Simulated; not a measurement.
## Trigonal deformation path in SnO₂

These are results of an electronic-structure code, DFT PBE, scalar-relativistic, plane waves, PAW, not measurements. Settings: plane waves to 420 eV, k-mesh 18×18×18 (Γ-centred), Gaussian smearing 0.15 eV. No spin polarisation. Energies are free energies at this smearing, counted from the undisturbed cell; pressure is positive in compression.

The starting cell (relaxed at this level; this fluorite-type form isn't the usual structure):

```xyz
3
Lattice="0.0000 2.5717 2.5717 2.5717 0.0000 2.5717 2.5717 2.5717 0.0000" Properties=species:S:1:pos:R:3 pbc="T T T"
Sn    0.0000    0.0000    0.0000
O     1.2858    1.2858    1.2858
O     3.8575    3.8575    3.8575
```

At fixed volume and fractional coordinates, lengths along (0.577, 0.577, 0.577) are scaled against those across it; ρ is that ratio over its starting value.

```
    ρ  ΔE (meV/atom) gap on the mesh (eV)
0.500         5875.7                  5.61
0.600         1924.3                  3.74
0.710          497.9                  1.94
0.850           50.8                  0.46
1.000            0.0                  0.00
1.410          -17.6                  1.37
2.000          360.1                  3.16
```

Where the gap reads zero the k-mesh, chosen for the insulator, is on the coarse side.

Cost: 7 runs of about 1.8 core-minutes in all, on Intel Xeon Platinum 8259CL (Skylake/Cascade Lake) (shared hosts).